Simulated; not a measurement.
The cell comes from COD entry 9008731, which wasn't checked; take it as a given geometry. The listed cell was then made from it by scaling, straining or moving an atom.

An input for TaC: DFT, PBEsol, all-electron LAPW, scalar-relativistic.

Command: `dft run input.yaml --threads 1 --pin off --max-ram 3072MiB --backend cpu --events-out ev --progress --plain --runs-dir out` The run took 65 s on 1 thread of Arm Neoverse V2, with other jobs on the host, peak memory 0.88 GiB.

```yaml
crystal:
  lattice:
    - [-0.04454, 2.20473, 2.20473]
    - [2.20473, -0.04454, 2.20473]
    - [2.20473, 2.20473, -0.04454]
  atoms:
    - { symbol: Ta, position: [0.0, 0.0, 0.0] }
    - { symbol: C, position: [0.5, 0.5, 0.5] }
kpoints:
  mp_grid: { grid: [13, 13, 13] }
  band_path:
    path:
      - [0.0, 0.0, 0.0]
      - [0.5, 0.5, 0.5]
      - [0.2551801333, 0.5, 0.7448198667]
      - [-0.2551801333, 0.2551801333, 0.5]
      - [0.0, 0.0, 0.5]
      - [0.0, 0.0, 0.0]
      - [-0.3775900666, 0.0, 0.3775900666]
      - [0.0, 0.3775900666, 0.6224099334]
      - [0.0, 0.5, 0.5]
    npoints: 5
scf:
  occupations: { method: fermi_dirac, width: 0.08 }
hamiltonian:
  xc: pbesol
  pseudopotentials: { kind: all_electron, lapw: { basis_error: 0.00025 } }
output:
  forces: true
  stress: true
  eigenvalues: true
```

Set-up and iterations as logged by the program (the results part is left out, to be predicted):

```
LAPW: plane waves up to 10.040 Å⁻¹, error target 2.5e-4 eV per atom; small_component_spin mean_spin; C in spheres of 0.919 Å, 6 of its electrons in bands, Dirac shells []; Ta in spheres of 1.308 Å, 43 of its electrons in bands, Dirac shells []
Engine: dft
Pseudopotentials: kind: all_electron
Pseudopotential: Ta, LAPW, valence charge 43, Koelling and Harmon's equation, gaussian nucleus
Pseudopotential: C, LAPW, valence charge 6, Koelling and Harmon's equation, gaussian nucleus
Functional definition: PBEsol
  exchange = pbesol_x
  correlation = pbesol_c
Crystal: 2 atoms, lattice volume = 22.083 Å³
Basis set: ecut = 384.0263082341 eV, 357 PW (Γ), exchange–correlation at level 2
Bands: 30, of which v1, the nominal top of the filled ones, is band 25 counted from 1 (24 counted from 0)
Symmetry: 12 space group operations
Space group: R-3m (ITA 166), of the structure as read, at distance tolerance 2.8e-5 Å
k-points: 231 of 2197
Non-local potential: Ta, projectors of the file, none
Non-local potential: C, projectors of the file, none
Initial density: superposition of atomic densities (chi_scale 0.1, normalization cell, long waves kept (reshape's long-wave potential 0.00 eV rms))
Initial wavefunctions: plane waves of lowest kinetic energy (no species holds an atomic orbital)
Functional: x = pbesol(κ = 0.804, μ = 0.12345679012345678), c = pbesol(β = 0.046)
iter 1 solved again at ethr=1.07e-2 eV; its pass at ethr=1.00e-1 eV (dr2=5.23e0 eV) is discarded
SCF iter   1: F=—  HF=-425479.307351 eV  |F-HF|=—  |Δ(HF+E_count)|=         —  Δρ=1.35e-1  dr2=5.23e0  ethr=1.07e-2  ⟨swp⟩=2.0  Hψ=41987  notcnv=0
iter 2 solved again at ethr=5.94e-4 eV; its pass at ethr=1.07e-2 eV (dr2=2.91e-1 eV) is discarded
SCF iter   2: F=—  HF=-425477.406735 eV  |F-HF|=—  |Δ(HF+E_count)|=    1.90e0  Δρ=3.27e-2  dr2=2.91e-1  ethr=5.94e-4  ⟨swp⟩=2.0  Hψ=34979  notcnv=0
SCF iter   3: F=—  HF=-425477.376320 eV  |F-HF|=—  |Δ(HF+E_count)|=         —  Δρ=2.84e-2  dr2=2.42e-1  ethr=5.93e-4  ⟨swp⟩=2.0  Hψ=20238  notcnv=0
the basis was enlarged: its passes take 1.2 MiB over the memory plan, 1 of 1 planned eigensolver slots
SCF iter   4: F=—  HF=-425477.365869 eV  |F-HF|=—  |Δ(HF+E_count)|=   1.05e-2  Δρ=1.23e-2  dr2=4.45e-2  ethr=4.93e-4  ⟨swp⟩=2.0  Hψ=18722  notcnv=0
SCF iter   5: F=—  HF=-425477.337616 eV  |F-HF|=—  |Δ(HF+E_count)|=   2.83e-2  Δρ=2.98e-3  dr2=1.40e-3  ethr=9.09e-5  ⟨swp⟩=2.5  Hψ=20904  notcnv=0
SCF iter   6: F=—  HF=-425477.337716 eV  |F-HF|=—  |Δ(HF+E_count)|=   9.93e-5  Δρ=1.09e-3  dr2=3.25e-4  ethr=2.85e-6  ⟨swp⟩=2.0  Hψ=20406  notcnv=0
SCF iter   7: F=—  HF=-425477.337685 eV  |F-HF|=—  |Δ(HF+E_count)|=   3.03e-5  Δρ=3.18e-4  dr2=2.34e-5  ethr=6.64e-7  ⟨swp⟩=2.0  Hψ=20410  notcnv=0
SCF iter   8: F=—  HF=-425477.337685 eV  |F-HF|=—  |Δ(HF+E_count)|=   1.19e-7  Δρ=9.44e-5  dr2=1.90e-6  ethr=4.78e-8  ⟨swp⟩=2.0  Hψ=20410  notcnv=0
SCF iter   9: F=—  HF=-425477.337685 eV  |F-HF|=—  |Δ(HF+E_count)|=   6.23e-7  Δρ=3.80e-5  dr2=3.68e-7  ethr=3.87e-9  ⟨swp⟩=2.5  Hψ=20744  notcnv=0
SCF iter  10: F=-425477.337685 eV  HF=-425477.337685 eV  |F-HF|=2.26e-8  |Δ(HF+E_count)|=   1.10e-7  Δρ=9.93e-6  dr2=2.37e-8  ethr=7.51e-10  ⟨swp⟩=2.5  Hψ=20747  notcnv=0
```

Spin polarisation is left out, and whether a magnetic state lies lower isn't shown here.

Question: What pressure will this run report?

Answer: -3.23 GPa (positive in compression).

Question: Is there a band gap?

Answer: none: with an odd electron count and no spin polarisation the bands can't all be full, a metal in this set-up (spin order or a larger cell could open a gap).
